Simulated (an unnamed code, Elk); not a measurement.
KCl: Kohn–Sham core eigenvalues

```
K Cl
1.0
     0.00000    3.15610    3.15610
     3.15610    0.00000    3.15610
     3.15610    3.15610    0.00000
K Cl
1 1
Direct
  0.00000 0.00000 0.00000
  0.50000 0.50000 0.50000
```

Atom numbers follow the list: K1, Cl2.

The structure is an experimental refinement, used without relaxation.

Theory: DFT, PBE, all-electron APW+lo, Dirac cores, scalar-relativistic bands in Elk 11.2.3 with local patches.

The runs use a Γ-centred 7×7×7 k mesh, Fermi–Dirac smearing of 0.0272 eV, R·Kmax = 8 on the mean sphere radius, lmax = 10, no spin polarisation; local orbitals for empty d or f shells were added to the species files; the unnamed code's LAPW agrees with Elk's plain run of this crystal within 0.15 eV in the gap (where the two part, Elk's levels and gaps are left out).

Levels are Kohn–Sham eigenvalues in eV below the valence-band top. Cores are solved by the Dirac equation on point nuclei, without Breit or QED terms; the bands are scalar-relativistic. These are initial-state values: measured binding energies are usually larger (except deep s levels of the heaviest atoms), while splittings and shifts carry over better.

Cl2 (sphere radius 2.20 bohr, 15.69 e inside): 1s 2741.5, 2s 243.20, 2p1/2 183.25, 2p3/2 181.56

(1) List the core levels of K1.

(2) What are the spin–orbit splittings of the core shells of Cl2?

Shifts from these values (positive: deeper below the valence-band top) under changes of the run:

```csv
change,K1 1s (eV),K1 2p3/2 (eV),Cl2 1s (eV),Cl2 2p3/2 (eV)
volume scaled by 0.94,-0.18,-0.17,-0.02,0.00
volume scaled by 0.98,-0.06,-0.06,-0.01,0.00
volume scaled by 1.01,+0.03,+0.03,0.00,0.00
volume scaled by 1.04,+0.12,+0.11,+0.01,0.00
volume scaled by 0.96,-0.12,-0.12,-0.01,0.00
volume scaled by 0.99,-0.03,-0.03,0.00,0.00
volume scaled by 1.02,+0.06,+0.06,+0.01,0.00
volume scaled by 1.06,+0.17,+0.17,+0.02,0.00
```

Answers

(1) 1s 3513.6, 2s 345.12, 2p1/2 273.76, 2p3/2 270.87.

(2) 2p 1.7 eV.

Wall time of the runs with 2 atoms in the input: unnamed code, 11 s. They ran on one thread of various AMD EPYC, Arm Neoverse and Intel Xeon processors. Each time covers all that its run computed. The hosts were shared with other jobs. The unnamed code was a development build.
